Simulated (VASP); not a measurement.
Crystal: BeSe.

```
Se Be
1.0
     0.00000    2.53500    2.53500
     2.53500    0.00000    2.53500
     2.53500    2.53500    0.00000
Se Be
1 1
Direct
  0.75000 0.75000 0.75000
  0.00000 0.00000 0.00000
```

Base run:

```yaml
Program: VASP 6.6.1
Functional: HSE03
Potentials_or_basis: VASP PAW PBE potentials, release 64 (Se, Be)
Cutoff: 520 eV
k_mesh: 6 × 6 × 6
Occupations: gaussian, width 0.02 eV
Spin: no spin polarisation
```

Its results: band gap on the k mesh 3.19 eV, indirect (least direct gap 5.61 eV); pressure 4.0 GPa.

Question: The run is repeated on the same cell with these changes: functional from HSE03 to HSE06. What comes out?

Answer: Band gap on the k mesh 3.39 eV, indirect (least direct gap 5.82 eV); pressure 3.9 GPa.

Caveats: the PAW data sets were made with another functional, which shifts forces and pressure a little.

Wall time of the runs with 2 atoms in the input: HSE06 band structure, 2.4 min; HSE03 band structure, 2.4 min. They ran on 4 MPI ranks of Intel Xeon 6975P-C (Granite Rapids). This isn't a like-for-like benchmark. The hosts were shared with other jobs.
